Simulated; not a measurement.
**SnSb: changes ranked by their effect on the pressure**

```xyz
2
Lattice="0.0000 3.0650 3.0650 3.0650 0.0000 3.0650 3.0650 3.0650 0.0000" Properties=species:S:1:pos:R:3 pbc="T T T"
Sn    0.0000    0.0000    0.0000
Sb    3.0650    3.0650    3.0650
```

Atoms are numbered in the order listed.

The conventional cell has a = 6.130 Å, b = 6.130 Å, c = 6.130 Å, α = 90.00°, β = 90.00°, γ = 90.00°. Sn (atom 1) has 6 Sb at 3.06 Å as nearest neighbours. Sb (atom 2) is surrounded by 6 Sn at 3.06 Å.

The cell is COD entry 9008724, as deposited and not checked against the literature; nothing was relaxed.

All numbers below come from DFT, PBE, all-electron LAPW, scalar-relativistic.

The runs use a Γ-centred 9×9×9 k mesh, Fermi–Dirac smearing of 0.03 eV, basis error target 1 meV/atom, no spin polarisation.

Spin–orbit coupling is off unless a change turns it on.

In this reference run the pressure is 1.6 GPa (positive in compression). Each change below is made alone, on the same k mesh, with fractional coordinates held unless an atom is moved; x, y and z are the Cartesian axes.

Question: Order the changes by the shift of the pressure, most negative first.
A. functional pbesol
B. functional lda
C. no relativity
D. volume scaled by 1.025
E. volume scaled by 0.975

Answer: B (-4.1 GPa), A (-2.8 GPa), D (-1.4 GPa), C (0.0 GPa), E (+1.5 GPa).

Time and hardware: 6 timed runs behind this (inputs of 2 atoms) needed 7.6 to 20 s of wall time each (median 14 s), on one thread of Arm Neoverse V2 (where recorded). Launch command: `dft run input.yaml --threads 1 --pin off --max-ram 2048MiB --backend cpu --events-out ev --progress --plain --runs-dir out`. Some hosts were shared, so the times are rough. The program was a development build.
